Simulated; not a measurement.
# NbIr3: how the energy converges with the cutoff

NbIr3, P1, a = 3.891 Å, b = 3.917 Å, c = 3.911 Å, α, β, γ = 90.9°, 89.9°, 89.4°. The program: PBEsol, PAW, cutoff varied, Γ-centred 8×8×8 mesh on 4 atoms, Gaussian smearing 0.10 eV; no spin polarisation. Single points at one geometry with displaced atoms, the cutoff alone changed; ΔE is the energy at zero smearing over the run at 600 eV. The runs up to 350 eV lie under the cutoff recommended for these PAW datasets.

| cutoff (eV) | ΔE (meV/atom) |
| --- | --- |
| 200 | 8297.23 |
| 250 | 1279.72 |
| 300 | 141.14 |
| 350 | ? |
| 420 | 2.03 |

Problem. Assume ΔE falls exponentially with the cutoff, fit y = ln ΔE against x, the cutoff in eV, to the other rows, and predict the missing value.

Solution. y = 9.024, 7.154, 4.950, 0.708. Means x = 292.5, y = 5.4590; Σ(Δx)² = 26675, ΣΔxΔy = -1011; the slope is their ratio. y = 16.55 − 0.03791 x, a factor of ten per 61 eV. At 350 eV this gives ΔE = 26.62 meV/atom. The run gave 9.89, a ratio of 2.69. Between neighbouring rows the decay runs from a factor of ten per 43 eV to one per 102 eV, so one exponential is only a rough guide. The fast fall gives way to a slow tail.

Time and hardware: 6 of the runs behind this (PBEsol single point; inputs of 4 atoms) took 10 to 33 s of wall time each (median 14 s), on 2 threads (processor not recorded). The program was a development build.
